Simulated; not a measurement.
## TiAs under changes of volume

One of the cells (17.663 Å³/atom); the others are scaled copies at fixed shape and fractional positions:

```xyz
4
Lattice="3.6802 0.0000 0.0000 -1.8401 3.1871 0.0000 0.0000 0.0000 6.0237" Properties=species:S:1:pos:R:3 pbc="T T T"
As    0.0000    2.1248    1.5059
As    1.8401    1.0624    4.5178
Ti    0.0000    0.0000    0.0000
Ti    0.0000    0.0000    3.0118
```

The cell is a database's computed one.

| Item | Value |
| --- | --- |
| Program | unnamed code |
| Functional | PBE |
| Potentials or basis | all-electron LAPW, scalar-relativistic |
| Cutoff | 265 eV (chosen from the basis error) |
| Basis error allowed | 0.001 eV/atom |
| k mesh | 8 × 8 × 5 |
| Occupations | fermi-dirac, width 0.05 eV |
| Spin | no spin polarisation |

| volume (Å³/atom) | energy over the lowest point (meV/atom) | pressure (GPa) |
| --- | --- | --- |
| 16.603 | 34.01 | 9.7 |
| 16.957 | 16.23 | 6.5 |
| 17.310 | ? | ? |
| 17.663 | 0.00 | 1.1 |
| 18.017 | 0.29 | -1.2 |
| 18.370 | 5.43 | -3.3 |
| 18.723 | 14.96 | -5.2 |

Problem. What does the run at 17.310 Å³/atom give?

Solution. Energy over the lowest point 5.12 meV/atom; pressure 3.7 GPa.

Worked out: A Birch-Murnaghan fit of order 3 (a polynomial in V^(-2/3)) to the other rows has its minimum at 17.82 Å³/atom with B0 = V·E''(V) = 118 GPa and B' = 4.2 at fixed shape and positions, which overstates the stiffness. It gives 5.13 meV/atom at 17.310 Å³/atom, against the run's 5.12, and -dE/dV = 3.6 GPa, against 3.7.

Energies are extrapolated to zero smearing.

Cost: 7 timed runs behind this (PBE single point; inputs of 4 atoms) needed 29 to 34 s of wall time each (median 30 s), on 2 threads of Intel Xeon at 2.5 GHz (Skylake/Cascade Lake). Launch command: `dft run input.yaml --threads 2 --pin off --max-ram 6144MiB --backend cpu --events-out ev --progress --plain --runs-dir out`. The hosts were shared, so the times are rough. The program was a development build.
